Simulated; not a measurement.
# Calculated Na-23 NMR of the central transition for NaP₅

Cell: a computed structure from the Materials Project (it need not be an observed phase), taken as it stands.

```cif
data_NaP5
_symmetry_space_group_name_H-M 'Pnma'
_symmetry_Int_Tables_number 62
_cell_length_a 10.9935
_cell_length_b 6.5287
_cell_length_c 7.0071
_cell_angle_alpha 90.000
_cell_angle_beta 90.000
_cell_angle_gamma 90.000
loop_
_atom_site_label
_atom_site_type_symbol
_atom_site_symmetry_multiplicity
_atom_site_Wyckoff_symbol
_atom_site_fract_x
_atom_site_fract_y
_atom_site_fract_z
Na Na 4 c 0.4258 0.2500 0.0930
P5 P 8 d 0.0823 0.0127 0.0922
P13 P 4 c 0.1409 0.2500 0.6331
P17 P 4 c 0.3108 0.2500 0.4797
P21 P 4 c 0.6858 0.2500 0.5651
```

One atom of each set is listed.

All values are calculated (DFT, PBE, plane waves and PAW, scalar-relativistic, 420 eV cutoff, Γ-centred 3×5×5 k-points, Fermi–Dirac smearing 0.05 eV), not measured.

Na-23 has I = 3/2 and Q = 104.0 mb (Pyykkö 2018); at 11.7 T its Larmor frequency is ν₀ = 131.8 MHz. Only the quadrupole interaction is simulated: positions count from each site's isotropic chemical shift, and J coupling is left out, as are shift anisotropy and dipolar coupling, which fast spinning averages.

Question: Simulate the second-order pattern (fast magic-angle spinning, Gaussian broadening 0.02 kHz) of site Na (7 P at 2.85–3.36 Å).

Answer: The calculation gives C_Q = -1.69 MHz and η = 0.17, so ν_Q = 0.847 MHz and the centre of gravity lies at -4.16 ppm (-0.549 kHz).

offset (kHz), height and a bar:
```
   -1.418          0 
   -1.359          4 #
   -1.300          7 ##
   -1.242          7 ##
   -1.183          8 ##
   -1.124          8 ##
   -1.065          8 ###
   -1.006          9 ###
   -0.948         11 ###
   -0.889         50 ###############
   -0.830         80 ########################
   -0.771         81 ########################
   -0.712         60 ##################
   -0.654         54 ################
   -0.595         52 ################
   -0.536         52 ################
   -0.477         54 ################
   -0.419         58 #################
   -0.360         66 ####################
   -0.301         89 ###########################
   -0.242        100 ##############################
   -0.183         70 #####################
   -0.125         22 #######
   -0.066          0
```

The largest force is 0.4 eV/Å, so the atoms aren't at the calculated equilibrium and relaxing them would move these values.

Timing: the run behind this (24 atoms in its input) took 88 s on one thread of Arm Neoverse V2. The command was `dft run input.yaml --threads 1 --pin off --max-ram 2560MiB --backend cpu --events-out ev --progress --plain --runs-dir out`. The host was shared, so the time is rough. The program was a development build.
